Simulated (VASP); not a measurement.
# Assorted systems: relaxation of the cell

PBE with TS, VASP 6.6.1. ENCUT (eV): 600.

| System | Space group | k mesh | Volume (Å³) |
|---|---|---|---|
| C | P6_3/mmc | 9 × 9 × 3 | 34.740 |
| C | Cmme | 9 × 9 × 3 | 34.911 |
| BN | P6_3/mmc | 9 × 9 × 3 | 36.042 |
| SnO | P4/nmm | 5 × 5 × 4 | 71.030 |
| PbO | P4/nmm | 5 × 5 × 4 | 87.042 |
| P | Cmce | 6 × 6 × 4 | 79.389 |
| MoS₂ | R3m | 7 × 7 × 7 | 51.504 |

## Input for MoS₂ (R3m)

INCAR:
```
  PREC = Accurate
  ENCUT = 600
  EDIFF = 1E-7
  ISMEAR = 0
  SIGMA = 0.02
  LREAL = F
  LASPH = T
  ALGO = Normal
  NELM = 100
  ISIF = 3
  LWAVE = F
  LCHARG = F
  IBRION = 2
  NSW = 50
  EDIFFG = -0.01
  IVDW = 2
```

KPOINTS:
```
k-points
0
Gamma
  7 7 7
```

POSCAR:
```
MoS2
1.0
    1.5800000000      0.9122134253      6.1500000000
   -1.5800000000      0.9122134253      6.1500000000
    0.0000000000     -1.8244268506      6.1500000000
Mo S
1 2
Direct
    0.0000000000      0.0000000000      0.0000000000
    0.4170000000      0.4170000000      0.4170000000
    0.2500000000      0.2500000000      0.2500000000
```

Commands:
```
cat potpaw_PBE.64/Mo_sv/POTCAR potpaw_PBE.64/S/POTCAR > POTCAR
mpirun -np 1 vasp_std > vasp.out
```

Time and hardware: 7 timed runs behind this (inputs of 3 to 4 atoms) took 40 s to 30 min of wall time each (median 3.7 min), on one MPI rank of various AMD EPYC and Intel Xeon processors. The hosts were shared with other jobs.
